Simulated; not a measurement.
## BePd: pressure against volume

BePd, Pm-3m, a = 2.829 Å. The structure is a COD entry; whether it is the stable form wasn't checked. The program: PBE, PAW, 420 eV, Γ-centred 14×14×14 mesh on 2 atoms, Gaussian smearing 0.10 eV; no spin polarisation. Symmetry fixes shape and atoms, so the cell is only scaled; pressure is positive in compression.

```tsv
V (Å³/atom)	P (GPa)
9.960	29.75
10.299	?
10.639	12.37
10.978	5.65
11.318	-0.02
11.657	-4.81
11.997	-8.86
12.449	-13.30
```

Q: Take V0 = 11.318 Å³/atom, count pressures from its P0 = -0.02 GPa, fit the third-order Birch–Murnaghan form to the other rows, and predict the missing pressure.

A: With the Eulerian strain f = ½[(V0/V)^(2/3) − 1] and y = (P − P0)/[3f(1 + 2f)^(5/2)], the form is the line y = B0 + 1.5 B0 (B0′ − 4) f. Rows (f, y): 0.04447, 180.3; 0.02105, 177.0; 0.01027, 174.9; -0.00974, 172.2; -0.01905, 170.5; -0.03076, 168.7. Means f = 0.002707, y = 173.93; Σ(Δf)² = 0.003886, ΣΔfΔy = 0.6009; the slope is their ratio. y = 173.5 + 154.6 f GPa, so B0 = 173.5 GPa and B0′ = 4 + 2 × (154.6)/(3 × 173.5) = 4.59. At V = 10.299, f = 0.03246, y = 178.52 and P = 20.32 GPa. The run gave 20.32 GPa, the same to the digits shown.

Wall-clock times with 2 atoms in the input, where recorded: PBE single point (7 runs), 1.9 to 2.8 s each; PBE cell relaxation, 9.3 s. They ran on one thread of Arm Neoverse V1. Each time covers all that its run computed. The hosts were shared with other jobs. The program was a development build.
